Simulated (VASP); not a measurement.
# Hf8Si7 (a cell with a defect) in VASP: notebook, part 2 of 3

VASP 6.6.1. Earlier steps stand in the parts before.

**3. Single point, PBE**

The input, INCAR:

```
SYSTEM = Hf8Si7
ALGO = Fast ; EDIFF = 1E-6
ENCUT = 520 ; GGA = PE
ISIF = 2 ; ISMEAR = 0
LASPH = .TRUE. ; LCHARG = .FALSE.
LREAL = Auto ; LWAVE = .FALSE.
NBANDS = 67 ; NELM = 80
PREC = Accurate ; SIGMA = 0.1
```

The input, KPOINTS:

```
k-points
0
G
  2 2 3
  0 0 0
```

The input, POSCAR:

```
Hf8Si7
1.0
    6.9062790000      0.0000000000      0.0000000000
    0.0000000000      7.5629220000      0.0000000000
    0.0000000000      0.0000000000      5.2361000000
Si Hf
7 8
Direct
    0.0256550597      0.0824431351      0.5806630889
    0.4532214815      0.3769484863      0.1414703692
    0.5427789697      0.1273688926      0.8616286931
    0.9659912378      0.3693602816      0.3711875251
    0.0347868947      0.6394219060      0.6191377170
    0.4591830130      0.8748737591      0.1444072879
    0.5448258027      0.6223014068      0.8654084147
    0.1741282100      0.1230759751      0.1049966578
    0.3170645148      0.3739064081      0.6296697924
    0.6718558575      0.1277489045      0.3719260518
    0.8310679311      0.3729542629      0.8747861958
    0.1736596509      0.6263842203      0.1228481121
    0.3334766811      0.8720799977      0.6291002846
    0.6808382633      0.6243412268      0.3756776991
    0.8251049516      0.8741306601      0.8941265446
```

Potentials or basis: VASP PAW PBE potentials, release 64 (Si, Hf_pv).

Launch:

```
$ cat potpaw_PBE.64/Si/POTCAR potpaw_PBE.64/Hf_pv/POTCAR > POTCAR
$ mpirun -np 1 vasp_std > vasp.out
```

OUTCAR:

```text
SYSTEM = Hf8Si7
   EDIFF = 1E-6
   ENCUT = 520
   GGA = PE
   ISIF = 2
   ISMEAR = 0
   LASPH = .TRUE.
   LREAL = Auto
   NELM = 80
   PREC = Accurate

 ion  position               nearest neighbor table
   1  0.026  0.082  0.581-   4 2.47  15 2.66  13 2.67  10 2.70   8 2.71   8 2.95   9 3.00  11 3.00

   2  0.453  0.377  0.141-   7 2.44   3 2.47  10 2.70  12 2.70   9 2.72   8 2.73  14 2.73   9 2.84
                            11 2.96
   3  0.543  0.127  0.862-   2 2.47   6 2.48  13 2.70  10 2.71   9 2.72  11 2.72  15 2.74  10 2.82
                             8 2.85
   4  0.966  0.369  0.371-   1 2.47   5 2.47  10 2.73   8 2.73  12 2.74  14 2.76  11 2.76   9 2.78
                            11 2.80
   5  0.035  0.639  0.619-   4 2.47  15 2.71  13 2.71  14 2.76  12 2.77  11 2.80   9 2.80  12 2.81
[... 5 lines left out ...]
   8  0.174  0.123  0.105-   1 2.71   2 2.73   6 2.73   4 2.73   3 2.85   1 2.95  15 3.25  11 3.26
                             9 3.28  13 3.32   9 3.48  13 3.51  10 3.71  10 3.74  12 3.76  12 3.81
   9  0.317  0.374  0.630-   3 2.72   2 2.72   7 2.74   4 2.78   5 2.80   2 2.84   1 3.00   8 3.28
                            10 3.36  12 3.36  14 3.42  12 3.42   8 3.48  11 3.59  13 3.77  11 3.77
  10  0.672  0.128  0.372-   6 2.69   1 2.70   2 2.70   3 2.71   4 2.73   3 2.82  13 3.32  15 3.33
                             9 3.36  11 3.38  11 3.40  15 3.50   8 3.71   8 3.74  14 3.76  14 3.81
  11  0.831  0.373  0.875-   3 2.72   7 2.73   4 2.76   4 2.80   5 2.80   2 2.96   1 3.00   8 3.26
                            12 3.31  10 3.38  14 3.39  14 3.40  10 3.40   9 3.59  15 3.77   9 3.77
  12  0.174  0.626  0.123-   2 2.70   6 2.73   4 2.74   5 2.77   5 2.81   7 2.90  15 3.28  11 3.31
                             9 3.36  13 3.37   9 3.42  13 3.42  14 3.65  14 3.74   8 3.76   8 3.81
  13  0.333  0.872  0.629-   1 2.67   6 2.68   7 2.69   3 2.70   5 2.71   6 2.83  10 3.32   8 3.32
                            14 3.32  12 3.37  12 3.42   8 3.51  15 3.67   9 3.77  15 3.78   9 3.80
  14  0.681  0.624  0.376-   6 2.72   7 2.73   2 2.73   4 2.76   5 2.76   7 2.83  15 3.30  13 3.32
                            11 3.39  11 3.40   9 3.42  15 3.45  12 3.65  12 3.74  10 3.76  10 3.81
  15  0.825  0.874  0.894-   1 2.66   5 2.71   7 2.72   3 2.74   6 2.85   8 3.25  12 3.28  14 3.30
                            10 3.33  14 3.45  10 3.50  13 3.67  11 3.77  13 3.78  11 3.79

  LATTYP: Found a simple orthorhombic cell.
 ALAT       =     5.2361000000
 B/A-ratio  =     1.3189738546
 C/A-ratio  =     1.4443807414

  Lattice vectors:

 A1 = (   0.0000000000,   0.0000000000,   5.2361000000)
 A2 = (   6.9062790000,   0.0000000000,   0.0000000000)
 A3 = (   0.0000000000,   7.5629220000,   0.0000000000)

Analysis of symmetry for initial positions (statically):
=====================================================================
 Subroutine PRICEL returns:
 Original cell was already a primitive cell.

 Routine SETGRP: Setting up the symmetry group for a
 simple orthorhombic supercell.

 Subroutine GETGRP returns: Found  1 space group operations
 (whereof  1 operations were pure point group operations)
 out of a pool of  8 trial point group operations.

The static configuration has the point symmetry C_1 .

Analysis of symmetry for dynamics (positions and initial velocities):
=====================================================================
 Subroutine PRICEL returns:
 Original cell was already a primitive cell.

 Routine SETGRP: Setting up the symmetry group for a
 simple orthorhombic supercell.

 Subroutine GETGRP returns: Found  1 space group operations
 (whereof  1 operations were pure point group operations)
 out of a pool of  8 trial point group operations.

The dynamic configuration has the point symmetry C_1 .

[... 101 lines left out ...]
   ISPIN  =      1    spin polarized calculation?
   LNONCOLLINEAR =      F non collinear calculations
   LSORBIT =      F    spin-orbit coupling
   LASPH  =      T    aspherical Exc in radial PAW
   ENCUT  =  520.0 eV  38.22 Ry    6.18 a.u.  12.84 14.06  9.74*2*pi/ulx,y,z
   NELM   =     80;   NELMIN=  2; NELMDL= -5     # of ELM steps
   EDIFF  = 0.1E-05   stopping-criterion for ELM
   LREAL  =      T    real-space projection
   EDIFFG = 0.1E-04   stopping-criterion for IOM
   NSW    =      0    number of steps for IOM
[... 5 lines left out ...]
   TEBEG  =    0.0;   TEEND  =   0.0 temperature during run
   PSTRESS=    0.0 pullay stress
   NELECT =     108.0000    total number of electrons
   NUPDOWN=      -1.0000    fix difference up-down
   EMIN   =  10.00;   EMAX   =-10.00  energy-range for DOS
   EFERMI =   0.00;   METHOD = LEGACY
   ISMEAR =     0;   SIGMA  =   0.10  broadening in eV -4-tet -1-fermi 0-gaus
   EFERMI_NEDOS =   21; number of points for ismear=-14 and -15
   IALGO  =     68    algorithm
   IMIX   =      4    mixing-type and parameters
     AMIX     =   0.40;   BMIX     =  1.00
     AMIX_MAG =   1.60;   BMIX_MAG =  1.00
  volume/ion in A,a.u.               =      18.23       123.04
  Fermi-wavevector in a.u.,A,eV,Ry     =   1.201071  2.269696 19.627394  1.442573
  Thomas-Fermi vector in A             =   2.336890
   LORBIT       =      0    0 simple, 1 ext, 2 COOP (PROOUT), +10 PAW based schemes
   GGA     = PE    functional components
   LHFCALC =     F    Hartree Fock is set to
   AEXX    =    0.0000 exact exchange contribution
   IVDW    =     0    specifies the selected vdW correction
   LEPSILON=     F    determine dielectric tensor
   LRPA    =     F    only Hartree local field effects (RPA)
 non-spin polarized calculation
 RMM-DIIS sequential band-by-band and
 Gauss-broadening in eV      SIGMA  =   0.10
  energy-cutoff  :      520.00
  volume of cell :      273.49
 maximum number of plane-waves:      7388
 NGX is ok and might be reduce to    54
   NGX = 25   NGY = 29   NGZ = 19

 number of electron     108.0000006 magnetization

 Free energy of the ion-electron system (eV)
  ---------------------------------------------------
  ext. energy  EPLUGINS =         0.00000000
  ---------------------------------------------------
  free energy    TOTEN  =      -127.63897306 eV

  energy without entropy =     -127.58751388  energy(sigma->0) =     -127.61324347

 E-fermi :   6.6003     XC(G=0): -11.2948

 val. band max:        6.5631846936   @ k =   0.5000   0.5000   0.3333
 cond. band min:       6.6071488122   @ k =   0.0000   0.5000   0.3333
 fundamental gap:      0.0439641185
 Fermi energy:         6.6003039970

 k-point     1 :       0.0000    0.0000    0.0000
  band No.  band energies     occupation
      1     -24.0747      2.00000
      2     -24.0554      2.00000
      3     -24.0430      2.00000
      4     -24.0313      2.00000
      5     -24.0125      2.00000
      6     -23.9981      2.00000
[... 541 lines left out ...]
     65       9.1878      0.00000
     66       9.2707      0.00000
 [bands above 66 left out]

------------------------ aborting loop because EDIFF is reached ----------------------------------------

  FORCE on cell =-STRESS in cart. coord.  units (eV):
  Direction    XX          YY          ZZ          XY          YZ          ZX
  --------------------------------------------------------------------------------------
  -------------------------------------------------------------------------------------
  Total       -1.7079048     -6.6796007      0.9409369     -0.6315125     -1.4988135      0.3270298
  in kB      -10.0053566    -39.1308614      5.5122566     -3.6995667     -8.7804445      1.9158270
  external PRESSURE =     -14.5413205 kB  Pullay stress =       0.0000000 kB

 VOLUME and BASIS-vectors are now :
 -----------------------------------------------------------------------------
  energy-cutoff  :      520.00
  volume of cell :      273.49
      direct lattice vectors                 reciprocal lattice vectors
     6.906279000  0.000000000  0.000000000     0.144795772  0.000000000  0.000000000
     0.000000000  7.562922000  0.000000000     0.000000000  0.132224027  0.000000000
     0.000000000  0.000000000  5.236100000     0.000000000  0.000000000  0.190981838

 POSITION                                       TOTAL-FORCE (eV/Angst)
 -----------------------------------------------------------------------------------
      0.17718      0.62351      3.04041         0.239363      0.795867      0.582070
      3.13007      2.85083      0.74075        -0.015805     -0.086526     -0.003336
      3.74858      0.96328      4.51157        -0.025492     -0.070538      0.001368
      6.67140      2.79344      1.94358        -0.053844      0.079759     -0.126506
      0.24025      4.83590      3.24187         0.005606     -0.095049     -0.049474
      3.17125      6.61660      0.75613         0.004414     -0.045163     -0.051402
      3.76272      4.70642      4.53137        -0.048197     -0.064564     -0.038151
      1.20258      0.93081      0.54977        -0.009522     -0.072450      0.065389
      2.18974      2.82782      3.29701        -0.027538     -0.095951     -0.016273
      4.64002      0.96616      1.94744         0.075821     -0.083216     -0.009031
      5.73959      2.82062      4.58047        -0.034510     -0.082413     -0.045502
      1.19934      4.73730      0.64324         0.029315     -0.036816     -0.045576
      2.30308      6.59547      3.29403        -0.060204     -0.033127     -0.071115
      4.70206      4.72184      1.96709        -0.045124     -0.039940     -0.028045
      5.69841      6.61098      4.68174        -0.034282     -0.069873     -0.164416
 -----------------------------------------------------------------------------------
    total drift:                                0.006558      0.006315     -0.000213

  FREE ENERGIE OF THE ION-ELECTRON SYSTEM (eV)
  ---------------------------------------------------
  free  energy   TOTEN  =      -127.6389730610 eV

  energy  without entropy=     -127.5875138772  energy(sigma->0) =     -127.61324347
```

Wall time 3.6 min (1 thread of Intel Xeon Platinum 8488C (Sapphire Rapids), shared host); peak memory 0.39 GiB.

What came out:

```yaml
Free_energy: -127.6390 eV
Pressure: -1.5 GPa
Largest_force: 1.015 eV/Å
Band_gap_on_the_k_mesh: none (metal or under the smearing width)
```

Forces on the atoms (eV/Å):
```
Si   0.239  0.796  0.582
Si  -0.016 -0.087 -0.003
Si  -0.025 -0.071  0.001
Si  -0.054  0.080 -0.127
Si   0.006 -0.095 -0.049
Si   0.004 -0.045 -0.051
Si  -0.048 -0.065 -0.038
Hf  -0.010 -0.072  0.065
Hf  -0.028 -0.096 -0.016
Hf   0.076 -0.083 -0.009
Hf  -0.035 -0.082 -0.046
Hf   0.029 -0.037 -0.046
Hf  -0.060 -0.033 -0.071
Hf  -0.045 -0.040 -0.028
Hf  -0.034 -0.070 -0.164
```

Stress tensor (GPa, compression positive):
```
-1.00 -0.37  0.19
-0.37 -3.91 -0.88
 0.19 -0.88  0.55
```

Levels at points of the mesh, in eV from the Fermi level:
| k point | band 51 | band 52 | band 53 | band 54 | band 55 | band 56 | band 57 | band 58 | band 59 | band 60 |
| --- | --- | --- | --- | --- | --- | --- | --- | --- | --- | --- |
| (0.00, 0.00, 0.00) | -0.60 | -0.47 | -0.36 | 0.10 | 0.28 | 0.49 | 0.82 | 1.00 | 1.25 | 1.51 |
| (0.50, 0.00, 0.00) | -0.96 | -0.49 | -0.39 | -0.29 | -0.04 | 0.11 | 0.73 | 1.20 | 1.42 | 1.63 |
| (0.00, 0.50, 0.00) | -0.80 | -0.71 | -0.53 | -0.52 | -0.36 | 0.09 | 1.22 | 1.23 | 2.03 | 2.10 |
| (0.50, 0.50, 0.00) | -0.88 | -0.79 | -0.73 | -0.59 | -0.14 | 0.07 | 1.67 | 1.71 | 1.94 | 2.01 |

Caveat: the k mesh is coarse (spacing up to 0.45 Å⁻¹), so the values aren't converged.

(Part 2 of 3 ends here.)
